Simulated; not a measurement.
Write the native input for the program that does the following.

- Task: relaxation of cell and atoms
- Functional: r2SCAN
- Potentials or basis: all-electron LAPW, scalar-relativistic
- Basis error allowed: 0.001 eV/atom
- k mesh: 11 × 11 × 11
- Occupations: fermi-dirac, width 0.05 eV
- Spin: no spin polarisation

The system is Sn.

```xyz
1
Lattice="-1.7265 1.7755 2.3383 1.7265 -1.7755 2.3383 1.7265 1.7755 -2.3383" Properties=species:S:1:pos:R:3 pbc="T T T"
Sn    0.0000    0.0000    0.0000
```

This isn't the form of Sn at room conditions, which is tetragonal (white tin).

These files were run (other wordings do the same):

input.yaml

```yaml
crystal:
  lattice:
    - [-1.726539, 1.775547, 2.338342]
    - [1.726539, -1.775547, 2.338342]
    - [1.726539, 1.775547, -2.338342]
  atoms:
    - { symbol: Sn, position: [0.0, 0.0, 0.0] }
kpoints:
  mp_grid: { grid: [11, 11, 11] }
scf:
  occupations: { method: fermi_dirac, width: 0.05 }
hamiltonian:
  xc: r2scan
  pseudopotentials: { kind: all_electron, lapw: { basis_error: 0.001 } }
output:
  forces: true
  stress: true
relax:
  f_tol: 0.005
  max_steps: 60
  cell: {}
```

Potentials or basis: all-electron LAPW, scalar-relativistic.

Launch:

```sh
$ dft run input.yaml --threads 1 --pin off --max-ram 3072MiB --backend cpu --events-out ev --progress --plain --runs-dir out
```

It gave:

The relaxed volume is 27.36 Å³/atom. The relaxed cell is a = 3.365 Å, b = 3.365 Å, c = 3.365 Å, α = 118.94°, β = 118.94°, γ = 91.84°, the space group after relaxing (to 0.05 Å) is I4/mmm (No. 139) and the energy gained by relaxing is 11.9 meV/atom. The ionic steps are 7 and the pressure after relaxing is 0.0 GPa.

It took 65 s on 1 thread of Arm Neoverse V1, with other jobs on the host, peak memory 0.4 GiB.
